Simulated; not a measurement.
# Pressure against volume: Zr₂Cu

```yaml
crystal:
  lattice:
    - [-1.61020, 1.61020, 5.59160]
    - [1.61020, -1.61020, 5.59160]
    - [1.61020, 1.61020, -5.59160]
  atoms:
    - { symbol: Zr, position: [0.34000, 0.34000, 0.00000] }
    - { symbol: Zr, position: [0.66000, 0.66000, 0.00000] }
    - { symbol: Cu, position: [0.00000, 0.00000, 0.00000] }
```

The geometry is COD entry 1524981, unchecked; take it as a test cell.

Spin polarisation is left out, and whether a magnetic state lies lower isn't shown here.

Methods: DFT, LDA, all-electron LAPW, scalar-relativistic; DFT, LDA, PAW with the program's default frozen-core files, scalar-relativistic.

For LAPW: a Γ-centred 14×14×14 k mesh, Fermi–Dirac smearing of 0.05 eV, basis error target 1 meV/atom, no spin polarisation. PAW takes a cutoff of 420 eV at this cell (files made with PBE, cores remade for this functional). The runs share mesh, smearing and spin set-up. Plane-wave (PAW) pressures include the program's estimate of the Pulay term.

The cell above is scaled evenly, with fractional coordinates and shape held.

| V/V(cell) | V (Å³/atom) | P, LAPW (GPa) | P, PAW (GPa) |
| --- | --- | --- | --- |
| 0.9400 | 18.170 | 0.95 | 0.94 |
| 0.9600 | 18.557 | -1.61 | -1.62 |
| 0.9800 | 18.944 | -3.92 | -3.94 |
| 0.9900 | 19.137 | -5.00 | -5.01 |
| 1.0000 | 19.330 | -6.02 | -6.03 |
| 1.0100 | 19.523 | -6.99 | -7.00 |
| 1.0200 | 19.717 | -7.91 | -7.92 |
| 1.0400 | 20.103 | -9.62 | -9.63 |
| 1.0600 | 20.490 | -11.16 | -11.18 |

(1) What do Birch–Murnaghan fits to the pressures give?

## Answers

(1) LAPW: V0 = 18.31 Å³/atom, B0 = 123 GPa, B0′ = 3.8; PAW: V0 = 18.31 Å³/atom, B0 = 123 GPa, B0′ = 3.8.

Run times: 18 timed runs behind this (inputs of 3 atoms) needed 20 s to 3.6 min of wall time each (median 58 s), on one thread of AMD EPYC 9R45 (Zen 5) or Arm Neoverse V1. Launch command: `dft run input.yaml --threads 1 --pin off --max-ram 4096MiB --backend cpu --events-out ev --progress --plain --runs-dir out`. The hosts were shared with other jobs. The program was a development build.
